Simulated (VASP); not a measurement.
# BaF2 (Fm-3m) in VASP: relaxation of cell and atoms with PBEsol

Aim: the relaxation of cell and atoms of BaF2 with PBEsol.

Everything below comes from runs of VASP 6.6.1. Logs are shortened: lines on timing, memory, paths and dates and some standing lists are left out, and cuts for length are marked.

**1. The cell of the first run**

It takes space group Fm-3m (No. 225, cubic). The conventional cell has a = 6.200 Å, b = 6.200 Å, c = 6.200 Å, α = 90.00°, β = 90.00°, γ = 90.00°. Ba (site symmetry m-3m) has 8 F at 2.68 Å within 3.5 Å. Within 3.5 Å of F (site symmetry -43m) lie 4 Ba at 2.68 Å and 6 F at 3.10 Å.

**2. Relaxation of cell and atoms, PBEsol, non-collinear spin, zero start, spin-orbit coupling**

INCAR reads:

```
SYSTEM = BaF2
ALGO = Normal ; EDIFF = 1E-6
EDIFFG = -0.005 ; ENCUT = 600
GGA = PS ; GGA_COMPAT = .False.
IBRION = 2 ; ISIF = 3
ISMEAR = 0 ; LASPH = .True.
LCHARG = .False. ; LORBIT = 11
LORBMOM = .True. ; LREAL = .False.
LSORBIT = .True. ; LWAVE = .False.
MAGMOM = 0 0 0 0 0 0 0 0 0 ; NELM = 150
NSW = 80 ; PREC = Accurate
SIGMA = 0.02
```

KPOINTS reads:

```
k-points
0
Gamma
  6 6 6
  0 0 0
```

POSCAR reads:

```
BaF2
1.0
    0.0000000000      3.1000500000      3.1000500000
    3.1000500000      0.0000000000      3.1000500000
    3.1000500000      3.1000500000      0.0000000000
Ba F
1 2
Direct
    0.0000000000      0.0000000000      0.0000000000
    0.2500000000      0.2500000000      0.2500000000
    0.7500000000      0.7500000000      0.7500000000
```

Potentials or basis: VASP PAW PBE potentials, release 64 (Ba_sv, F).

The run is started by

```
$ cat potpaw_PBE.64/Ba_sv/POTCAR potpaw_PBE.64/F/POTCAR > POTCAR
$ mpirun -np 1 vasp_ncl > vasp.out
```

OUTCAR:

```text
SYSTEM = BaF2
   EDIFF = 1E-6
   EDIFFG = -0.005
   ENCUT = 600
   GGA = PS
   IBRION = 2
   ISIF = 3
   ISMEAR = 0
   LASPH = .True.
   LORBIT = 11
   LREAL = .False.
   LSORBIT = .True.
   NELM = 150
   NSW = 80
   PREC = Accurate

 ion  position               nearest neighbor table
   1  0.000  0.000  0.000-   3 2.68   3 2.68   2 2.68   3 2.68   2 2.68   2 2.68   3 2.68   2 2.68

   2  0.250  0.250  0.250-   1 2.68   1 2.68   1 2.68   1 2.68
   3  0.750  0.750  0.750-   1 2.68   1 2.68   1 2.68   1 2.68

  LATTYP: Found a face centered cubic cell.
 ALAT       =     6.2001000000

  Lattice vectors:

 A1 = (   0.0000000000,   3.1000500000,   3.1000500000)
 A2 = (   3.1000500000,   0.0000000000,   3.1000500000)
 A3 = (   3.1000500000,   3.1000500000,   0.0000000000)

Analysis of symmetry for initial positions (statically):
=====================================================================
 Subroutine PRICEL returns:
 Original cell was already a primitive cell.

 Routine SETGRP: Setting up the symmetry group for a
 face centered cubic supercell.

 Subroutine GETGRP returns: Found 48 space group operations
 (whereof 48 operations were pure point group operations)
 out of a pool of 48 trial point group operations.

The static configuration has the point symmetry O_h .

Analysis of symmetry for dynamics (positions and initial velocities):
=====================================================================
 Subroutine PRICEL returns:
 Original cell was already a primitive cell.

 Routine SETGRP: Setting up the symmetry group for a
 face centered cubic supercell.

 Subroutine GETGRP returns: Found 48 space group operations
 (whereof 48 operations were pure point group operations)
 out of a pool of 48 trial point group operations.

The dynamic configuration has the point symmetry O_h .

Analysis of structural, dynamic, and magnetic symmetry:
=====================================================================
 Subroutine PRICEL returns:
 Original cell was already a primitive cell.

 Routine SETGRP: Setting up the symmetry group for a
 face centered cubic supercell.

 Subroutine GETGRP returns: Found 48 space group operations
 (whereof 48 operations were pure point group operations)
 out of a pool of 48 trial point group operations.

The overall configuration has the point symmetry O_h .

 Subroutine INISYM returns: Found 48 space group operations
 (whereof 48 operations are pure point group operations),
 and found     1 'primitive' translations

----------------------------------------------------------------------------------------

                                     Primitive cell

  volume of cell :      59.5849

  direct lattice vectors                    reciprocal lattice vectors
     0.000000000  3.100050000  3.100050000    -0.161287721  0.161287721  0.161287721
     3.100050000  0.000000000  3.100050000     0.161287721 -0.161287721  0.161287721
     3.100050000  3.100050000  0.000000000     0.161287721  0.161287721 -0.161287721

  length of vectors
     4.384132754  4.384132754  4.384132754     0.279358528  0.279358528  0.279358528

  position of ions in fractional coordinates (direct lattice)
     0.000000000  0.000000000  0.000000000
     0.250000000  0.250000000  0.250000000
     0.750000000  0.750000000  0.750000000

  ion indices of the primitive-cell ions
   primitive index   ion index
                 1           1
                 2           2
                 3           3

----------------------------------------------------------------------------------------

 KPOINTS: k-points

Automatic generation of k-mesh.
 Grid dimensions read from file:
 generate k-points for:    6    6    6

 Generating k-lattice:

  Cartesian coordinates                     Fractional coordinates (reciprocal lattice)
[... 76 lines left out ...]
   GGA     = PS    functional components
   LHFCALC =     F    Hartree Fock is set to
   AEXX    =    0.0000 exact exchange contribution
   IVDW    =     0    specifies the selected vdW correction
   LEPSILON=     F    determine dielectric tensor
   LRPA    =     F    only Hartree local field effects (RPA)
 conjugate gradient relaxation of ions
 Gauss-broadening in eV      SIGMA  =   0.02
  energy-cutoff  :      600.00
  volume of cell :       59.58
 maximum number of plane-waves:      4024
   NGX = 17   NGY = 17   NGZ = 17

--------------------------------------- Ionic step        1  -------------------------------------------

 number of electron      24.0000000 magnetization       0.0000000      0.0000000      0.0000000

 number of electron      24.0000002 magnetization      -0.0000000     -0.0000000     -0.0000000

 number of electron      24.0000002 magnetization       0.0000000     -0.0000000      0.0000000

 number of electron      24.0000002 magnetization      -0.0000000     -0.0000000      0.0000000

 Free energy of the ion-electron system (eV)
  ---------------------------------------------------
  ext. energy  EPLUGINS =         0.00000000
  ---------------------------------------------------
  free energy    TOTEN  =       -17.83706265 eV

  energy without entropy =      -17.83706265  energy(sigma->0) =      -17.83706265

------------------------ aborting loop because EDIFF is reached ----------------------------------------

  FORCE on cell =-STRESS in cart. coord.  units (eV):
  Direction    XX          YY          ZZ          XY          YZ          ZX
  --------------------------------------------------------------------------------------
  -------------------------------------------------------------------------------------
  Total       -0.2552433     -0.2552433     -0.2552433      0.0000000      0.0000000      0.0000000
  in kB       -6.8632350     -6.8632350     -6.8632350      0.0000000      0.0000000      0.0000000
  external PRESSURE =      -6.8632350 kB  Pullay stress =       0.0000000 kB
[... 73 lines left out ...]
 number of electron      23.9999996 magnetization       0.0000000      0.0000000      0.0000000

 number of electron      23.9999996 magnetization      -0.0000000     -0.0000000      0.0000000

 Free energy of the ion-electron system (eV)
  ---------------------------------------------------
  ext. energy  EPLUGINS =         0.00000000
  ---------------------------------------------------
  free energy    TOTEN  =       -17.83858269 eV

  energy without entropy =      -17.83858269  energy(sigma->0) =      -17.83858269

 E-fermi :  -2.0254     XC(G=0):  -8.9702

 val. band max:       -2.1417567708   @ k =  -0.1667   0.1667   0.0000
 cond. band min:       4.5307141482   @ k =   0.0000   0.0000   0.0000
 fundamental gap:      6.6724709190
 Fermi energy:        -2.0253861603

 k-point     1 :       0.0000    0.0000    0.0000
  band No.  band energies     occupation
      1     -25.1950      1.00000
      2     -25.1950      1.00000
      3     -20.9709      1.00000
      4     -20.9709      1.00000
      5     -20.9134      1.00000
      6     -20.9134      1.00000
[... 579 lines left out ...]
  FREE ENERGIE OF THE ION-ELECTRON SYSTEM (eV)
  ---------------------------------------------------
  free  energy   TOTEN  =       -17.8385826905 eV

  energy  without entropy=      -17.8385826905  energy(sigma->0) =      -17.83858269

 reached required accuracy - stopping structural energy minimisation

 orbital moment (x)

 # of ion     p       d       tot
 ----------------------------------------
  1         0.000  -0.000  -0.000
  2         0.000   0.000   0.000
  3        -0.000   0.000  -0.000
 ----------------------------------------
            0.000  -0.000   0.000

 orbital moment (y)

 # of ion     p       d       tot
 ----------------------------------------
  1         0.000  -0.000  -0.000
  2         0.000   0.000   0.000
  3         0.000   0.000   0.000
 ----------------------------------------
            0.000  -0.000   0.000

 orbital moment (z)

 # of ion     p       d       tot
 ----------------------------------------
  1         0.000   0.000   0.000
  2         0.000   0.000   0.000
  3         0.000   0.000   0.000
 ----------------------------------------
            0.000   0.000   0.000

 Spin-Orbit-Coupling matrix elements

 Ion:    1  E_soc:     -0.3839105
 l=   1
     0.0000000    -0.0638804    -0.0638804
    -0.0638804     0.0000000    -0.0638804
    -0.0638804    -0.0638804     0.0000000
 l=   2
     0.0000000    -0.0000307     0.0000000    -0.0000307    -0.0000739
    -0.0000307     0.0000000    -0.0000555    -0.0000307    -0.0000185
     0.0000000    -0.0000555     0.0000000    -0.0000555     0.0000000
    -0.0000307    -0.0000307    -0.0000555     0.0000000    -0.0000185
    -0.0000739    -0.0000185     0.0000000    -0.0000185     0.0000000
 l=   3
     0.0000000     0.0000000     0.0000000     0.0000000     0.0000000     0.0000000     0.0000000
     0.0000000     0.0000000     0.0000000     0.0000000     0.0000000     0.0000000     0.0000000
     0.0000000     0.0000000     0.0000000     0.0000000     0.0000000     0.0000000     0.0000000
     0.0000000     0.0000000     0.0000000     0.0000000     0.0000000     0.0000000     0.0000000
[... 29 lines left out ...]
 l=   2
     0.0000000     0.0000000     0.0000000     0.0000000     0.0000000
     0.0000000     0.0000000     0.0000000     0.0000000     0.0000000
     0.0000000     0.0000000     0.0000000     0.0000000     0.0000000
     0.0000000     0.0000000     0.0000000     0.0000000     0.0000000
     0.0000000     0.0000000     0.0000000     0.0000000     0.0000000
 l=   3
     0.0000000     0.0000000     0.0000000     0.0000000     0.0000000     0.0000000     0.0000000
     0.0000000     0.0000000     0.0000000     0.0000000     0.0000000     0.0000000     0.0000000
     0.0000000     0.0000000     0.0000000     0.0000000     0.0000000     0.0000000     0.0000000
     0.0000000     0.0000000     0.0000000     0.0000000     0.0000000     0.0000000     0.0000000
     0.0000000     0.0000000     0.0000000     0.0000000     0.0000000     0.0000000     0.0000000
     0.0000000     0.0000000     0.0000000     0.0000000     0.0000000     0.0000000     0.0000000
     0.0000000     0.0000000     0.0000000     0.0000000     0.0000000     0.0000000     0.0000000

 total charge

# of ion       s       p       d       tot
------------------------------------------
    1        1.995   5.635   0.242   7.872
    2        1.728   4.350   0.000   6.078
    3        1.728   4.350   0.000   6.078
--------------------------------------------------
tot          5.450  14.335   0.242  20.028

 magnetization (x)

# of ion       s       p       d       tot
------------------------------------------
    1       -0.000  -0.000   0.000  -0.000
    2        0.000  -0.000   0.000  -0.000
    3        0.000  -0.000   0.000   0.000
--------------------------------------------------
tot          0.000  -0.000   0.000  -0.000

 magnetization (y)

# of ion       s       p       d       tot
------------------------------------------
    1        0.000  -0.000   0.000  -0.000
    2        0.000   0.000   0.000   0.000
    3       -0.000   0.000   0.000  -0.000
--------------------------------------------------
tot         -0.000  -0.000   0.000  -0.000

 magnetization (z)

# of ion       s       p       d       tot
------------------------------------------
    1        0.000   0.000   0.000   0.000
    2        0.000   0.000   0.000   0.000
    3        0.000   0.000   0.000   0.000
--------------------------------------------------
tot          0.000   0.000   0.000   0.000
```

It took 2.1 min on 1 thread of Intel Xeon 6975P-C (Granite Rapids), shared host; peak memory 0.41 GiB.

Results:

| Property | Result |
| --- | --- |
| Free energy | -17.8386 eV |
| Relaxed volume | 19.63 Å³/atom |
| Relaxed cell | a = 4.367 Å, b = 4.367 Å, c = 4.367 Å, α = 60.00°, β = 60.00°, γ = 60.00° |
| Space group after relaxing (to 0.1 Å) | Fm-3m (No. 225) |
| Energy gained by relaxing | 0.5 meV/atom |
| Ionic steps | 3 |
| Pressure after relaxing | 0.0 GPa |
| Net moment | 0.00 μB per cell |
| Valence electrons inside the program's atomic spheres | Ba 7.87; F 6.08 |

The path:
```
step  energy change (eV)  largest force (eV/Å)  pressure (GPa)  volume (Å³)
   1              0.0000                0.0000           -0.69        59.58
   2             -0.0015                0.0000            0.04        58.85
   3             -0.0015                0.0000            0.00        58.89
```

Final structure:
```
Ba F
1.0
     0.00000    3.08801    3.08801
     3.08801    0.00000    3.08801
     3.08801    3.08801    0.00000
Ba F
1 2
Cartesian
  0.0000 0.0000 0.0000
  1.5440 1.5440 1.5440
  4.6320 4.6320 4.6320
```

Moments on the atoms (μB; x, y, z):
```
Ba  0.00 0.00 0.00
F   0.00 0.00 0.00
F   0.00 0.00 0.00
```

Caveat: the PAW data sets were made with another functional, which shifts forces and pressure a little.
